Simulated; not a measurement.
Method: DFT PBE, scalar-relativistic, plane waves, PAW.

Structure of KIO₃:

```
CELL_PARAMETERS angstrom
3.14912 1.81814 2.76866
-3.14912 1.81814 2.76866
0.00000 -3.63628 2.76866
ATOMIC_POSITIONS crystal
K 0.99102 0.99102 0.99102
I 0.50481 0.50481 0.50481
O 0.55285 0.10337 0.55285
O 0.55285 0.55285 0.10337
O 0.10337 0.55285 0.55285
```

Plane waves to 420 eV, a k mesh through Γ of 6×6×6 on the computed 5-atom cell and Gaussian smearing (0.02 eV); no spin polarisation.

Levels along Γ–T–H2 | H0–L–Γ–S0 | S2–F–Γ, in eV from a zero inside the gap, sorted by energy at each point. Points in fractions of the primitive reciprocal vectors: Γ (0.000 0.000 0.000), T (0.500 0.500 0.500), H2 (0.546 0.454 0.500), H0 (0.500 -0.454 0.454), L (0.500 0.000 0.000), S0 (0.477 -0.477 0.000), S2 (0.523 0.000 0.477), F (0.500 0.000 0.500).
```csv
point,"k (1/Å, with 2π)",band 19,band 20,band 21,band 22,band 23,band 24,band 25
Γ,0.000,-2.73,-2.70,-2.70,-2.41,3.50,5.06,5.06
-,0.162,-2.72,-2.68,-2.68,-2.39,3.57,4.85,4.85
-,0.324,-2.67,-2.65,-2.65,-2.34,3.71,4.30,4.30
-,0.486,-2.59,-2.59,-2.52,-2.26,3.57,3.57,3.70
-,0.648,-2.52,-2.52,-2.23,-2.17,2.77,2.77,3.39
-,0.810,-2.44,-2.44,-2.09,-1.83,2.04,2.04,2.94
-,0.973,-2.36,-2.36,-2.04,-1.46,1.50,1.50,2.55
T,1.135,-2.33,-2.33,-2.02,-1.30,1.30,1.30,2.39
-,1.148,-2.33,-2.33,-2.02,-1.30,1.30,1.30,2.40
-,1.161,-2.33,-2.33,-2.02,-1.30,1.30,1.30,2.40
-,1.174,-2.34,-2.33,-2.02,-1.31,1.31,1.31,2.40
-,1.187,-2.34,-2.33,-2.02,-1.31,1.31,1.33,2.41
-,1.200,-2.35,-2.34,-2.02,-1.32,1.32,1.34,2.42
-,1.213,-2.36,-2.34,-2.02,-1.33,1.33,1.37,2.44
H2,1.226,-2.37,-2.34,-2.03,-1.34,1.34,1.39,2.45
H0,1.226,-2.37,-2.34,-2.03,-1.34,1.34,1.39,2.45
-,1.356,-2.52,-2.38,-2.08,-1.51,1.52,1.78,2.73
-,1.485,-2.69,-2.46,-2.15,-1.72,1.77,2.36,3.18
-,1.615,-2.82,-2.55,-2.24,-1.91,2.04,3.00,3.70
-,1.744,-2.87,-2.65,-2.34,-2.08,2.29,3.61,4.18
-,1.873,-2.87,-2.74,-2.44,-2.24,2.50,4.14,4.55
-,2.003,-2.83,-2.79,-2.50,-2.38,2.63,4.52,4.73
L,2.132,-2.84,-2.74,-2.52,-2.45,2.68,4.71,4.74
-,2.231,-2.85,-2.74,-2.52,-2.46,2.80,4.69,4.72
-,2.329,-2.87,-2.73,-2.50,-2.49,3.12,4.55,4.76
-,2.428,-2.89,-2.73,-2.52,-2.48,3.51,4.39,4.82
-,2.526,-2.89,-2.71,-2.54,-2.45,3.72,4.42,4.90
-,2.624,-2.87,-2.71,-2.58,-2.43,3.64,4.70,4.97
-,2.723,-2.80,-2.70,-2.63,-2.42,3.54,4.96,5.04
Γ,2.821,-2.73,-2.70,-2.70,-2.41,3.50,5.06,5.06
-,2.957,-2.87,-2.70,-2.59,-2.43,3.58,4.94,4.98
-,3.093,-2.94,-2.71,-2.50,-2.46,3.77,4.65,4.76
-,3.229,-2.94,-2.71,-2.47,-2.39,3.75,4.25,4.61
-,3.365,-2.92,-2.72,-2.45,-2.24,3.31,3.74,4.63
-,3.501,-2.86,-2.74,-2.38,-2.08,2.73,3.19,4.59
-,3.637,-2.79,-2.76,-2.26,-1.94,2.21,2.73,4.52
S0,3.773,-2.79,-2.72,-2.14,-1.88,1.93,2.48,4.47
S2,3.773,-2.79,-2.72,-2.14,-1.88,1.93,2.48,4.47
-,3.780,-2.79,-2.72,-2.14,-1.88,1.92,2.47,4.47
-,3.786,-2.79,-2.72,-2.14,-1.88,1.92,2.47,4.47
-,3.793,-2.79,-2.72,-2.13,-1.87,1.91,2.46,4.47
-,3.799,-2.79,-2.72,-2.13,-1.87,1.91,2.46,4.47
-,3.806,-2.79,-2.72,-2.13,-1.87,1.91,2.46,4.47
-,3.812,-2.79,-2.72,-2.13,-1.87,1.91,2.46,4.47
F,3.819,-2.79,-2.72,-2.13,-1.87,1.91,2.46,4.47
-,3.955,-2.81,-2.71,-2.16,-1.96,2.07,2.60,4.49
-,4.091,-2.86,-2.68,-2.22,-2.17,2.50,2.98,4.52
-,4.226,-2.91,-2.66,-2.36,-2.30,3.12,3.42,4.54
-,4.362,-2.92,-2.65,-2.49,-2.36,3.72,3.79,4.59
-,4.498,-2.88,-2.67,-2.57,-2.40,3.70,4.42,4.77
-,4.634,-2.80,-2.69,-2.63,-2.41,3.56,4.88,4.98
Γ,4.770,-2.73,-2.70,-2.70,-2.41,3.50,5.06,5.06
```

Spin-orbit coupling is left out, which matters for the bands of heavy elements.

Cost: 1 run of about 1.1 core-minutes, on Arm Neoverse V2 (shared hosts).